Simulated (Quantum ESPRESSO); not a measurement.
# CaO in Quantum ESPRESSO: the effect of exact exchange

The system is CaO.

```
CELL_PARAMETERS angstrom
0.00000 2.40356 2.40356
2.40356 0.00000 2.40356
2.40356 2.40356 0.00000
ATOMIC_POSITIONS crystal
Ca 0.00000 0.00000 0.00000
O 0.50000 0.50000 0.50000
```

The cell is a database's computed one.

Alike in all runs:

| Quantity | Value |
| --- | --- |
| Program | Quantum ESPRESSO 7.5 |
| Task | single point |
| Functional | PBE0 |
| Potentials or basis | SG15 PBE 1.2 |
| Cutoff | 1197 eV |
| Density cutoff | 4789 eV |
| k mesh | 4 × 4 × 4 |
| Occupations | fixed |
| Spin | no spin polarisation |

One run gave: gap on the mesh 6.03 eV. Which exact exchange did it use?
A. 0.25
B. 0.1
C. 0.15
D. 0.35
E. 0.05

A.

| exact exchange | gap on the mesh (eV) |
| --- | --- |
| 0.05 | 4.11 |
| 0.1 | 4.58 |
| 0.15 | 5.06 |
| 0.25 | 6.03 |
| 0.35 | 7.02 |
| 0.5 | 8.52 |

Caveats: all runs use coarse meshes.

A k mesh can miss the band edges.

Runs at the PBE level aren't shown here.

Time and hardware: 6 timed runs behind this (PBE0 single point; inputs of 2 atoms) took 3.4 to 5 min of wall time each (median 4.2 min), on 2 MPI ranks of Arm Neoverse N1. The hosts were shared with other jobs, which can slow a run.
